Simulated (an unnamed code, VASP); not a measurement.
**Cross-check of Si24O47 (V_O) between VASP and the unnamed code**

Aim: how closely do two programs agree when they are given the same cell, functional and k mesh? The cell is taken from a series of runs on this material, whose earlier steps may have relaxed, scaled, displaced or heated it; both programs get it as it stands.

Method: plane waves, with VASP 6.6.1 beside it; PBE0 form with 10 % exact exchange, in the unnamed code.

**1. Set-up**

The cell holds 71 atoms: 24 Si and 47 O. Its edges and angles: a = 9.897 Å, b = 9.897 Å, c = 10.883 Å, α = 90.0°, β = 90.0°, γ = 120.0°. It derives from SiO2 (SiO2 (P3_121)). Nearest the centre at fractional (0.294, 0.427, 0.559): Si12 at 1.56 Å, Si4 at 1.66 Å, O45 at 2.27 Å, O25 at 2.48 Å, O30 at 2.51 Å, O32 at 2.57 Å, O46 at 2.57 Å, O33 at 2.71 Å. The cell carries charge +1.

Coordinates:

```
Si O
1.0
     9.89683    0.00000    0.00000
    -4.94841    8.57090    0.00000
     0.00000    0.00000   10.88264
Si O
24 47
Direct
  0.26393 0.26347 0.00181
  0.99411 0.24294 0.33425
  0.23206 0.99826 0.16710
  0.26218 0.25812 0.50407
  0.99773 0.22853 0.83424
  0.23620 0.99154 0.67310
  0.26594 0.76589 0.99953
  0.99838 0.73358 0.33329
  0.23792 0.50278 0.16666
  0.26956 0.76073 0.49260
  0.99765 0.73379 0.83709
  0.23774 0.48971 0.66827
  0.77029 0.27202 0.99813
  0.49531 0.23922 0.33348
  0.74232 0.00562 0.16422
  0.75669 0.26599 0.50312
  0.50069 0.23655 0.83546
  0.73441 0.99904 0.66568
  0.76663 0.76666 0.00248
  0.50660 0.74075 0.32825
  0.73481 0.50176 0.16679
  0.76708 0.76766 0.50018
  0.50375 0.73402 0.83137
  0.73070 0.50256 0.66953
  0.12773 0.22348 0.40804
  0.29307 0.42659 0.05974
  0.07517 0.37106 0.22700
  0.20216 0.13113 0.10795
  0.35603 0.07600 0.28013
  0.42600 0.30957 0.43915
  0.13366 0.20447 0.89298
  0.07479 0.35214 0.71775
  0.21165 0.12760 0.60770
  0.36922 0.07145 0.77715
  0.42648 0.29187 0.94353
  0.13473 0.70661 0.39014
  0.29723 0.92850 0.06163
  0.06933 0.86276 0.22446
  0.20894 0.63573 0.10715
  0.36952 0.57595 0.27418
  0.43548 0.80611 0.43230
  0.13439 0.70630 0.89181
  0.28924 0.90759 0.57165
  0.06984 0.86734 0.73095
  0.21777 0.60746 0.58146
  0.37326 0.56575 0.76895
  0.42394 0.78826 0.93516
  0.61914 0.20380 0.40098
  0.79652 0.43306 0.05840
  0.57149 0.36529 0.22404
  0.71674 0.14163 0.10584
  0.87052 0.07659 0.27480
  0.91662 0.30093 0.43614
  0.63772 0.21146 0.89181
  0.78835 0.42866 0.56291
  0.56673 0.36840 0.72764
  0.70690 0.13491 0.60974
  0.86138 0.06751 0.77689
  0.93225 0.30244 0.93445
  0.63660 0.70993 0.39203
  0.80099 0.93309 0.05720
  0.57865 0.86913 0.21947
  0.70455 0.63608 0.11051
  0.86278 0.57055 0.27666
  0.92960 0.79365 0.44286
  0.63691 0.70766 0.89309
  0.79820 0.93191 0.55800
  0.57102 0.86059 0.72101
  0.70327 0.63667 0.60868
  0.86284 0.57318 0.77641
  0.92908 0.79226 0.94652
```

**2. The unnamed code: single point, PBE0 form with 10 % exact exchange**

The unnamed code runs on its PAW soft_1 files.

A single point takes one fixed geometry, so differences don't come from the geometry; what else differs is listed under the comparison.

Input file input.yaml:

```yaml
crystal:
  checkpoint: "../qp1_M1.relax.run"
  host: checkpoint
total_charge: 1
basis:
  ecutwfc: 420
  xc_grid: 2
hamiltonian:
  xc: { preset: pbe0, exx: 0.1 }
  pseudopotentials: { kind: paw, paw: { folder: soft_1 } }
kpoints:
  mp_grid: { grid: [1, 1, 1] }
magnetization:
  spin_polarized: true
  initial_magnetization: 1
  spin_locking: { lock_magnetization: hard }
scf:
  occupations: { method: fixed }
  max_iter: 80
output:
  forces: true
  charged_corrections:
    epsilon: [2.49, 2.49, 2.52]
    static_epsilon: [4.63, 4.63, 4.85]
    defect_position: [0.293757, 0.427297, 0.559361]
  eigenvalues: true
  eigenstates: { localisation: true }
  efg: {}
checkpoint:
  read: "../qp1_M1.relax.run"
  write: "../qp1_M1.a10.run"
  compress: false
  write_wavefunctions: false
  write_every: 100000
```

Launch:

```console
$ dft run input.yaml --threads 32 --pin off --max-ram 84787MiB --backend cuda --events-out ev --progress --plain --runs-dir out --max-vram 78GiB
```

Numbers of over 12 decimals in the logs are rounded to 6 here.

The log of the run:

```text
Warning: checkpoint.read: hamiltonian.xc differs: saved pbesol, current {"exchange":"pbe","correlation":"pbe","exx":{"coeff":0.1,"omega":null}}; the SCF iterates under this deck's functional from the saved state
crystal.checkpoint: the structure is that of <dir>, a `relax` run, at its step 10: its result, under pbesol at a charge of 1 e; 71 atoms read, 0 with a starting moment; this deck's functional is {"exchange":"pbe","correlation":"pbe","exx":{"coeff":0.1,"omega":null}}; crystal.structure_sha256 for this input is
Engine: dft, aarch64-unknown-linux-gnu
Pseudopotentials: kind: paw
Pseudopotential: Si, paw, valence charge 4, recommended cutoff 420 eV (normal), soft_1/Si.paw
Pseudopotential: O, paw, valence charge 6, recommended cutoff 420 eV (normal), soft_1/O.paw
Functional definition: unnamed
  parameter a_1 = 0.1
  exchange = (1 - a_1)*pbe_x + a_1*exact_x
  correlation = pbe_c
davidson cushion auto → on  (no smearing: the cushion is to keep the highest requested band from converging to the state above it; pin scf.eigensolver.cushion to override)
[...]
Crystal: 71 atoms, lattice volume = 923.118 Å³
Basis set: ecut = 420 eV, 18049 PW (Γ), exchange–correlation on 144×144×150 points (8 copies of the dense FFT grid, shifted against one another)
Bands: 260, of which v1, the nominal top of the filled ones, is band 189 counted from 1 (188 counted from 0)
Symmetry: 1 space group operations
Space group: P1 (ITA 1), of the structure as read, at distance tolerance 9.7e-5 Å
Magnetic group: BNS 1.1 (UNI 1), of the structure as read, at distance tolerance 9.7e-5 Å
k-points: 1
Non-local potential: Si, projectors of the file, l = 0: 2, l = 1: 2, l = 2: 1
Non-local potential: O, projectors of the file, l = 0: 2, l = 1: 2, l = 2: 1
PAW form: soft (Blöchl's): semilocal exchange-correlation on the pseudo side does not see the compensation charge
PAW frozen core: Si, regenerated for the run's functional, and the local potential with it (the file was generated under x = pbe(κ = 0.804, μ = 0.219515), c = pbe(β = 0.066725))
PAW frozen core: O, regenerated for the run's functional, and the local potential with it (the file was generated under x = pbe(κ = 0.804, μ = 0.219515), c = pbe(β = 0.066725))
PAW one-centre angular grid: Si, 110 points (default); XC on 64 Gauss nodes
PAW one-centre angular grid: O, 110 points (default); XC on 64 Gauss nodes
Initial density: read from a saved state, or passed on in memory by an earlier SCF of this step, an earlier step, the calling program or the single point that the run made first
Starting moments: Σ|m| = 1 μB on 71 of 71 sites; this step starts from the density that it was given
Initial wavefunctions: pseudopotential atomic-orbital guess
[...]
Functional: x = pbe(κ = 0.804, μ = 0.219515), c = pbe(β = 0.066725), warm-up for x = 0.9 pbe(κ = 0.804, μ = 0.219515) + 0.1 exact, c = pbe(β = 0.066725)
iter 1 solved again at ethr=2.48e-4 eV; its pass at ethr=1.00e-1 eV (dr2=9.36e-1 eV) is discarded
SCF iter   1: F=—  HF=-42011.119577 eV  |Δ(HF+E_count)|=         —  Δρ=5.86e-3 (↑5.82e-3 ↓5.86e-3)  dr2=9.39e-1  dr2_m=1.99e-4  M=1.000 μB ∫|m|=1.039 μB  Hψ=3988
preconditioner: auto → none  [insulator: Δε(μ)=1.980 eV  Ē_g=16.691 eV  n_scr=212 (ndim 8)  ℏωp=23.7 eV  f_vac=0.114]
iter 2 solved again at ethr=1.32e-5 eV; its pass at ethr=2.48e-4 eV (dr2=4.96e-2 eV) is discarded
SCF iter   2: F=—  HF=-42010.856833 eV  |Δ(HF+E_count)|=   2.63e-1  Δρ=9.92e-4 (↑9.83e-4 ↓9.92e-4)  dr2=3.22e-2  dr2_m=1.02e-4  M=1.000 μB ∫|m|=1.040 μB  Hψ=2773
eigensolver tolerance schedule: the retry pair's looser diagonalisation over-reported the residual by 0.54 of it (diagonalisation noise at 0.59 of the residual, at the tolerance the schedule requests for it); recorded, not acted on — ethr = c·dr2/N_el stays at c = 1.0e-1
SCF iter   3: F=—  HF=-42010.848537 eV  |Δ(HF+E_count)|=   8.30e-3  Δρ=3.10e-4 (↑3.10e-4 ↓3.09e-4)  dr2=1.78e-3  dr2_m=4.50e-5  M=1.000 μB ∫|m|=1.040 μB  Hψ=1154
[...]
hybrid outer 1: dexx = +1.234e-2 eV, tail = 6.91e-6 eV
[...]
SCF iter   4: F=—  HF=-42016.951037 eV  |Δ(HF+E_count)|=   1.09e-8  Δρ=3.08e-7 (↑3.06e-7 ↓3.08e-7)  dr2=1.34e-9  dr2_m=1.71e-10  M=1.000 μB ∫|m|=1.050 μB  Hψ=1465
SCF iter   5: F=-42016.951037 eV  HF=-42016.951037 eV  |Δ(HF+E_count)|=   1.11e-9  Δρ=1.14e-7 (↑1.14e-7 ↓1.07e-7)  dr2=2.67e-10  dr2_m=1.94e-11  M=1.000 μB ∫|m|=1.050 μB sched 1.00e-12)  Hψ=1253
SCF 3 converged in 5 iterations: F = -42016.951037 eV  dr2 = 2.67e-10
  Residual-converged pass: ⟨swp⟩=3.5  Hψ=1282  notcnv=0  max |occ|·‖R‖ = 1.7e-7 eV (tolerance 2.7e-7 eV)  dr2=2.83e-10  dr2_m=2.08e-11  dr2_onsite=1.53e-11  max |Δocc| = 0.0e0
hybrid outer 2: dexx = +5.113e-8 eV, tail = 7.73e-10 eV, Δε = 2.01e-4 eV (about 2.35e-6 eV left of the loop's levels), ΔF = 5.14e-4 eV/Å (tail 4.11e-5)
this state was not tested for a lower state beside it, because the functional holds exact exchange (a hybrid, or Hartree-Fock), whose exchange loop this test does not read (fock_operator); the stability check (scf.self_checks: high) cannot read this state: a pseudopotential is PAW: the check reads norm-conserving sets alone
hybrid SCF converged: 2 outer / 12 inner (+5 warm-up), last move |dexx| = 5.11e-8 eV, tail = 7.73e-10 eV
Magnetization: 1.0000 μB (189.0000 up, 188.0000 down)
Absolute magnetization: 1.0532 μB (∫|ρ↑−ρ↓|, with the PAW one-centre terms)
Spin contamination: 0.0018 ħ² per cell (⟨S²⟩ above its minimum at these occupations)
Per-site moments (μB) at R_I (Å): [(-5.04496893575598e-6, 0.667297), (0.000250006, 0.663483), (3.3990098339351675e-5, 0.667734), (0.050768, 0.655358), (8.306924901079115e-5, 0.667837), (0.000301217, 0.664674), (2.1333473214729718e-5, 0.667734), (0.00159277, 0.667674), (0.022700, 0.66017
Free energy (F): -42016.951037 eV
Frozen-core exchange: fock
Harris-Foulkes:  -42016.951037 eV  (|F-HF|=1.75e-10)
Internal energy: -42016.951037 eV  (E = F + TS)
E sigma→0 (E₀):  -42016.951037 eV
Fermi energy:    2.219001 (↑ 2.219001, ↓ 1.599500) eV
--- Per-component energies (eV) ---
  E_band       = -2033.405082
  E_kinetic    = 9154.416279
  E_local      = -23410.704281  (includes V_loc(G=0)·N_el)
  E_nonlocal   = 2957.312134
  E_hartree    = 8611.902419
  E_xc         = -4309.899151
  E_vxc        = -4972.718645  (∫ρ·V_xc dr)
  E_exx        = -494.266741  (= α·E_x^exact, valence–valence)
  E_paw        = -19921.579309  (= ΣΔE_a)
  E_vpaw       = -1997.023438  (= ΣTr[D̂ρ^β])
  E_aug_tail   = 0.039020  (compensation charges beyond the density's cutoff)
  E_ewald      = -14603.147427
  E_core_change = -1.023978  (= ΣΔE_core)
  E_smearing   = -0.000000  (= −TS)
  E_closure    = -0.000001  (closes the sum)
  E_deformation_potential = 11.559657  (in the stress; not in F)
  Σ components = -42016.951037   (vs F -42016.951037, Δ=0.00e0)
--- Forces (eV/Å), atoms counted from 1 ---
  atom   1  Si     0.00686498     0.00299583     0.00342979
  atom   2  Si    -0.01134899     0.00140864    -0.01220616
  atom   3  Si    -0.02039264    -0.00194681     0.00440977
  atom   4  O      0.07132766     0.05059265     0.09370625
  atom   5  O     -0.01441904    -0.02757301     0.03012930
  atom   6  O      0.02595057    -0.00350923     0.03624372
  [... 65 more lines of this table ...]
  max |Σ_I F_I| component: 4.14e-5 eV/Å
--- PAW observables at the nuclei: V_zz in 10²¹ V/m², potentials from the cell's mean, atoms counted from 1 ---
  atom   1  Si V_zz =    +0.697668   η = 0.6396   by run symmetry: allowed
            electrostatic potential = -1354.403716 V   contact ρ = 12861.671635 e/Å³   contact ρ_s (e/Å³): all electrons -0.000336, valence -0.000343
  atom   2  Si V_zz =    +2.064200   η = 0.3146   by run symmetry: allowed
            electrostatic potential = -1354.164014 V   contact ρ = 12861.551040 e/Å³   contact ρ_s (e/Å³): all electrons +0.002076, valence +0.002544
  atom   3  Si V_zz =    +1.067451   η = 0.6005   by run symmetry: allowed
            electrostatic potential = -1354.332729 V   contact ρ = 12861.685716 e/Å³   contact ρ_s (e/Å³): all electrons +0.003588, valence +0.003602
  [... 136 more lines of this table ...]
--- Charged-cell corrections in eV (Makov–Payne, q = +1.000 e, ε = [2.490, 2.490, 2.520] of the electrons, [4.630, 4.630, 4.850] with the ions) ---
  F (periodic)     = -42016.951037  (uncorrected; the corrections below are reported, never added to it)
  E_corr1          = +0.838554  (monopole, q²α_M/2ε̄L, of the cell on which ε is isotropic)
  F Makov-Payne    = n/a  (the rows are of the electrons' constant alone; dft place-levels tells what screens the charge)
  no potential alignment in this run, which stands beside a crystal: run the host's input off dft write-host-input, and read the two finished runs by dft place-levels (neither reads a slab, a wire or a sheet, whose cell leaves a vacuum)
--- Band table (eV) ---
  k-point 0 ↑: bands = ["-18.4246", "-18.2007", "-17.9732", "-17.9353", "-17.8882", "-17.8289", "-17.8064", "-17.7799", "-17.7044", "-17.5457", "-17.4740", "-17.4266", "-17.3784", "-17.2807", "-17.261
  k-point 0 ↓: bands = ["-18.3871", "-18.1392", "-17.9465", "-17.9012", "-17.8727", "-17.8124", "-17.7953", "-17.7778", "-17.7030", "-17.5263", "-17.4511", "-17.4056", "-17.3617", "-17.2796", "-17.259
```

It took 9.7 s on 1 × NVIDIA GB200 (shared by up to 2 runs) with 32 threads of Arm Neoverse V2, shared host; peak memory 1.7 GiB.

In the SCF lines HF is the Harris–Foulkes energy and dr2 the Hartree energy of the density residual, in eV; the loop may stop once dr2 is under the threshold and the program's other checks hold. Hψ counts applications of the Hamiltonian.

[end of part 1 of 2]

[Lines on the potential files, build, host, timing and source positions are cut from VASP's logs without a mark.]

[Logs are printed without paths, hosts, clocks, repeated set-up lines and the standing remarks that a program may print on its own settings, such as how far it seeks lower states.]

[Hosts, paths, dates, database ids (printed as entryN), source tags and the programs' standing remarks are cut or masked in the printed files.]

[VASP runs that did not converge can be left out without a line of their own.]
